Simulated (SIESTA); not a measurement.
Ta2Se under changes of volume

One of the cells (19.039 Å³/atom); the others are scaled copies at fixed shape and fractional positions:

```
Ta Se
1.0
     3.39735    0.00000    0.00000
     0.00000    3.39735    0.00000
     0.00000    0.00000    9.89711
Ta Se
4 2
Cartesian
  0.0000 1.6987 9.1291
  1.6987 0.0000 0.7680
  0.0000 1.6987 2.4218
  1.6987 0.0000 7.4753
  0.0000 1.6987 6.2698
  1.6987 0.0000 3.6273
```

```yaml
Program: SIESTA 5.4.2
Functional: PBEsol
Potentials_or_basis: PseudoDojo 0.4 standard (PBEsol files)
Basis: DZP (energy shift 0.003 Ry; two zetas on semicore shells)
Grid_cutoff: 800 Ry
Energy_shift: 0.003 Ry
k_mesh: 8 × 8 × 3
Occupations: fermi-dirac, width 0.05 eV
Spin: no spin polarisation
```

```csv
volume (Å³/atom),energy over the lowest point (meV/atom),pressure (GPa),largest force (eV/Å)
17.546,?,?,?
17.919,14.57,8.2,1.094
18.292,0.62,3.9,0.829
19.039,0.00,-3.3,0.755
19.412,11.45,-6.4,0.832
19.785,29.63,-9.1,0.909
```

**Question.** What does the run at 17.546 Å³/atom give?

**Answer.** Energy over the lowest point 38.88 meV/atom; pressure 12.8 GPa; largest force 1.383 eV/Å.

Worked out: A Birch-Murnaghan fit of order 3 (a polynomial in V^(-2/3)) to the other rows has its minimum at 18.67 Å³/atom with B0 = V·E''(V) = 181 GPa and B' = 4.6 at fixed shape and positions, which overstates the stiffness. It gives 39.06 meV/atom at 17.546 Å³/atom, against the run's 38.88, and -dE/dV = 13.0 GPa, against 12.8.

Energies are extrapolated to zero smearing.

Caveats: short orbitals over semicore shells can move pressures by several GPa; the basis of atomic orbitals isn't converged, which shifts pressures, moduli and gaps; forces of over 1 eV/Å show positions far from the minimum, so gaps and moduli don't describe the material at rest (some runs).

Time and hardware: 6 timed runs behind this (PBEsol single point; inputs of 6 atoms) needed 2.5 to 3 min of wall time each (median 2.7 min), on one thread of Arm Neoverse V2. Launch command of the longest: `siesta Ta2Se.fdf > Ta2Se.out 2>&1`. The hosts were shared with other jobs.
